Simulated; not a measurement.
# SCF log, PrSb

We look at PrSb: an experimental structure (space group Fm-3m), with 2 atoms per cell. Source: COD entry 1537611; it may be a high-temperature, high-pressure or metastable form.

Level of theory: DFT, PBE+U, PAW, plane waves, scalar-relativistic.

Input:

```yaml
crystal:
  lattice:
    - [0.0, 3.1805, 3.1805]
    - [3.1805, 0.0, 3.1805]
    - [3.1805, 3.1805, 0.0]
  atoms:
    - { symbol: Sb, position: [0.5, 0.5, 0.5] }
    - { symbol: Pr, position: [0.0, 0.0, 0.0], spin: 2.0 }
magnetization:
  spin_polarized: true
hamiltonian:
  xc: pbe
  pseudopotentials: { kind: paw }
  hubbard: { sites: [{ species: Pr, l: f, u_eff: 3.4 }] }
basis:
  ecutwfc: 420
kpoints:
  mp_grid: { grid: [7, 7, 7] }
scf:
  occupations: { method: fermi_dirac, width: 0.1 }
  lower_state_search: "off"
  algorithm: density_mixing
  max_iter: 80
  mixing: { algorithm: anderson, ndim: 1, beta: 0.5, preconditioner: none }
output:
  forces: true
  stress: true
```

Launched as:
```sh
dft run input.yaml --threads 2 --pin off --max-ram 5120MiB --backend cpu --events-out ev --progress --plain --runs-dir out
```

Program output, abridged:

```
Sb: projections on atomic orbitals take those of the free atom [Kr] 4d10 5s2 5p3, of charge +0.00 (hamiltonian.pseudopotentials.projection_atoms); the dataset's partial waves leave at most 3.6e-6 of an orbital's norm unspanned inside its sphere
Pr: projections on atomic orbitals take those of the free atom [Kr 4d10] 4f3 5s2 5p6 5d0 6s2, of charge +0.00 (hamiltonian.pseudopotentials.projection_atoms); the dataset's partial waves leave at most 1.4e-3 of an orbital's norm unspanned inside its sphere
band count auto-derived: 23, from the close of a first SCF at 19 (N_el = 28.0; filled up to band 14; 19 by the electrons, moments and atoms)
Pseudopotentials: kind: paw
Pseudopotential: Sb, paw, valence charge 15, recommended cutoff 420 eV (normal), Sb.paw
Pseudopotential: Pr, paw, valence charge 13, recommended cutoff 420 eV (normal), Pr.paw
Functional definition: PBE
Crystal: 2 atoms, lattice volume = 64.345 Å³
Basis set: ecut = 420 eV, 1243 PW (Γ), exchange–correlation on 64×64×64 points (8 copies of the dense FFT grid, shifted against one another)
Bands: 19, of which v1, the nominal top of the filled ones, is band 14 counted from 1 (13 counted from 0)
Symmetry: 48 space group operations
Space group: Fm-3m (ITA 225), of the structure as read, at distance tolerance 4.0e-5 Å
Magnetic group: BNS 225.116 (UNI 1618), of the structure as read, at distance tolerance 4.0e-5 Å
k-points: 20 of 343
Non-local potential: Sb, projectors of the file, l = 0: 2, l = 1: 2, l = 2: 2, l = 3: 2
Non-local potential: Pr, projectors of the file, l = 0: 3, l = 1: 2, l = 2: 2, l = 3: 3
Initial density: superposition of atomic densities (chi_scale 0.1, normalization cell, long waves kept (reshape's long-wave potential 0.00 eV rms))
Starting moments: Σ|m| = 2 μB on 1 of 2 sites
Initial wavefunctions: pseudopotential atomic-orbital guess
Functional: x = pbe(κ = 0.804, μ = 0.2195149727645171), c = pbe(β = 0.06672455060314922)
SCF iter   1: F=—  HF=-13419.149105 eV  |F-HF|=—  |Δ(HF+E_count)|=         —  Δρ=2.04e-1 (↑2.04e-1 ↓7.85e-2)  dr2=1.80e1  dr2_m=1.12e1  M=3.670 μB ∫|m|=3.670 μB  β_m=1.00  ethr=3.10e-3  ⟨swp⟩=5.2  Hψ=3001  notcnv=0
SCF iter   2: F=—  HF=-13438.251557 eV  |F-HF|=—  |Δ(HF+E_count)|=    1.91e1  Δρ=2.78e-1 (↑2.78e-1 ↓3.37e-2)  dr2=7.30e1  dr2_m=1.05e1  M=0.169 μB ∫|m|=0.219 μB  β_m=0.50  ethr=3.10e-3  ⟨swp⟩=5.9  Hψ=2733  notcnv=0  defer=1
SCF iter   3: F=—  HF=-13506.628982 eV  |F-HF|=—  |Δ(HF+E_count)|=    6.84e1  Δρ=6.40e-1 (↑6.40e-1 ↓3.31e-1)  dr2=7.25e2  dr2_m=1.50e1  M=4.000 μB ∫|m|=4.000 μB  β_m=1.00  ethr=3.10e-3  ⟨swp⟩=6.7  Hψ=3332  notcnv=1  defer=2
SCF iter   4: F=—  HF=-13779.229739 eV  |F-HF|=—  |Δ(HF+E_count)|=    2.73e2  Δρ=5.11e-1 (↑5.11e-1 ↓2.82e-1)  dr2=7.21e2  dr2_m=8.97e0  M=0.162 μB ∫|m|=0.182 μB  β_m=0.50  ethr=3.10e-3  ⟨swp⟩=11.4  Hψ=6498  notcnv=0  defer=10
SCF iter   5: F=—  HF=-13494.020647 eV  |F-HF|=—  |Δ(HF+E_count)|=    2.85e2  Δρ=5.31e-1 (↑5.31e-1 ↓2.71e-1)  dr2=6.50e2  dr2_m=1.14e1  M=3.994 μB ∫|m|=3.994 μB  β_m=1.00  ethr=3.10e-3  ⟨swp⟩=11.8  Hψ=8094  notcnv=5  defer=10
SCF iter   6: F=—  HF=-13724.166413 eV  |F-HF|=—  |Δ(HF+E_count)|=    2.30e2  Δρ=5.14e-1 (↑5.14e-1 ↓2.65e-1)  dr2=6.14e2  dr2_m=1.01e1  M=0.035 μB ∫|m|=0.207 μB  β_m=0.50  ethr=3.10e-3  ⟨swp⟩=10.8  Hψ=6459  notcnv=0  defer=14
SCF iter   7: F=—  HF=-13486.527536 eV  |F-HF|=—  |Δ(HF+E_count)|=    2.38e2  Δρ=5.20e-1 (↑5.20e-1 ↓2.67e-1)  dr2=6.27e2  dr2_m=1.07e1  M=4.000 μB ∫|m|=4.000 μB  β_m=1.00  ethr=3.10e-3  ⟨swp⟩=11.5  Hψ=7565  notcnv=5  defer=25
SCF iter   8: F=—  HF=-13725.467988 eV  |F-HF|=—  |Δ(HF+E_count)|=    2.39e2  Δρ=5.18e-1 (↑5.18e-1 ↓2.66e-1)  dr2=6.26e2  dr2_m=1.04e1  M=0.045 μB ∫|m|=0.203 μB  β_m=0.50  ethr=3.10e-3  ⟨swp⟩=12.2  Hψ=6711  notcnv=0  defer=11
SCF iter   9: F=—  HF=-13488.885870 eV  |F-HF|=—  |Δ(HF+E_count)|=    2.37e2  Δρ=5.20e-1 (↑5.20e-1 ↓2.68e-1)  dr2=6.29e2  dr2_m=1.07e1  M=4.000 μB ∫|m|=4.000 μB  β_m=1.00  ethr=3.10e-3  ⟨swp⟩=10.9  Hψ=7490  notcnv=2  defer=20
SCF iter  10: F=—  HF=-13725.487869 eV  |F-HF|=—  |Δ(HF+E_count)|=    2.37e2  Δρ=5.19e-1 (↑5.19e-1 ↓2.67e-1)  dr2=6.28e2  dr2_m=1.05e1  M=0.043 μB ∫|m|=0.204 μB  β_m=0.50  ethr=3.10e-3  ⟨swp⟩=10.4  Hψ=6357  notcnv=1  defer=16
[... 58 iterations left out ...]
SCF iter  69: F=—  HF=-13490.426591 eV  |F-HF|=—  |Δ(HF+E_count)|=    2.33e2  Δρ=5.20e-1 (↑5.20e-1 ↓2.67e-1)  dr2=6.27e2  dr2_m=1.08e1  M=4.000 μB ∫|m|=4.010 μB  β_m=0.50  ethr=3.10e-3  ⟨swp⟩=9.9  Hψ=6616  notcnv=3  defer=15
SCF iter  70: F=—  HF=-13723.580353 eV  |F-HF|=—  |Δ(HF+E_count)|=    2.33e2  Δρ=5.19e-1 (↑5.19e-1 ↓2.68e-1)  dr2=6.27e2  dr2_m=1.06e1  M=0.033 μB ∫|m|=0.185 μB  β_m=0.51  ethr=3.10e-3  ⟨swp⟩=9.8  Hψ=5709  notcnv=0  defer=13
SCF iter  71: F=—  HF=-13490.440544 eV  |F-HF|=—  |Δ(HF+E_count)|=    2.33e2  Δρ=5.20e-1 (↑5.20e-1 ↓2.67e-1)  dr2=6.27e2  dr2_m=1.08e1  M=4.000 μB ∫|m|=4.010 μB  β_m=0.50  ethr=3.10e-3  ⟨swp⟩=10.5  Hψ=6521  notcnv=1  defer=19
SCF iter  72: F=—  HF=-13723.579408 eV  |F-HF|=—  |Δ(HF+E_count)|=    2.33e2  Δρ=5.19e-1 (↑5.19e-1 ↓2.68e-1)  dr2=6.27e2  dr2_m=1.06e1  M=0.032 μB ∫|m|=0.185 μB  β_m=0.51  ethr=3.10e-3  ⟨swp⟩=10.9  Hψ=6143  notcnv=0  defer=12
SCF iter  73: F=—  HF=-13490.426164 eV  |F-HF|=—  |Δ(HF+E_count)|=    2.33e2  Δρ=5.20e-1 (↑5.20e-1 ↓2.67e-1)  dr2=6.27e2  dr2_m=1.08e1  M=4.000 μB ∫|m|=4.010 μB  β_m=0.50  ethr=3.10e-3  ⟨swp⟩=9.8  Hψ=6489  notcnv=4  defer=18
SCF iter  74: F=—  HF=-13723.578343 eV  |F-HF|=—  |Δ(HF+E_count)|=    2.33e2  Δρ=5.19e-1 (↑5.19e-1 ↓2.68e-1)  dr2=6.27e2  dr2_m=1.06e1  M=0.033 μB ∫|m|=0.185 μB  β_m=0.51  ethr=3.10e-3  ⟨swp⟩=11.2  Hψ=6062  notcnv=1  defer=11
SCF iter  75: F=—  HF=-13490.445483 eV  |F-HF|=—  |Δ(HF+E_count)|=    2.33e2  Δρ=5.20e-1 (↑5.20e-1 ↓2.67e-1)  dr2=6.27e2  dr2_m=1.08e1  M=4.000 μB ∫|m|=4.010 μB  β_m=0.50  ethr=3.10e-3  ⟨swp⟩=9.7  Hψ=6433  notcnv=3  defer=16
SCF iter  76: F=—  HF=-13723.594387 eV  |F-HF|=—  |Δ(HF+E_count)|=    2.33e2  Δρ=5.19e-1 (↑5.19e-1 ↓2.68e-1)  dr2=6.27e2  dr2_m=1.06e1  M=0.033 μB ∫|m|=0.185 μB  β_m=0.51  ethr=3.10e-3  ⟨swp⟩=11.4  Hψ=15825  notcnv=0
SCF iter  77: F=—  HF=-13490.529614 eV  |F-HF|=—  |Δ(HF+E_count)|=    2.33e2  Δρ=5.20e-1 (↑5.20e-1 ↓2.67e-1)  dr2=6.27e2  dr2_m=1.08e1  M=4.000 μB ∫|m|=4.010 μB  β_m=0.50  ethr=3.10e-3  ⟨swp⟩=11.3  Hψ=21068  notcnv=0
SCF iter  78: F=—  HF=-13723.663733 eV  |F-HF|=—  |Δ(HF+E_count)|=    2.33e2  Δρ=5.19e-1 (↑5.19e-1 ↓2.68e-1)  dr2=6.27e2  dr2_m=1.06e1  M=0.033 μB ∫|m|=0.186 μB  β_m=0.51  ethr=3.10e-3  ⟨swp⟩=11.2  Hψ=17639  notcnv=0
Error: did not converge after 78 iterations: dr2 = 6.27e2 (threshold 1.00e-7), under the density mixer `anderson` [...]
```

Spin–orbit coupling is left out, so orbital moments of the f shell are missing. The cell's symmetry can hold the f shell in a filling that isn't the lowest. A static U favours moments and orbital order; the result depends on U and need not be the measured state. With one magnetic atom in the cell its copies can only be parallel; orders in a larger cell may lie lower. Only one magnetic start was run, with no search, so the state need not be the lowest.

The run took 16 s on 2 threads of Intel(R) Xeon(R) 6975P-C (Granite Rapids), with other jobs on the host, peak memory 0.4 GiB.
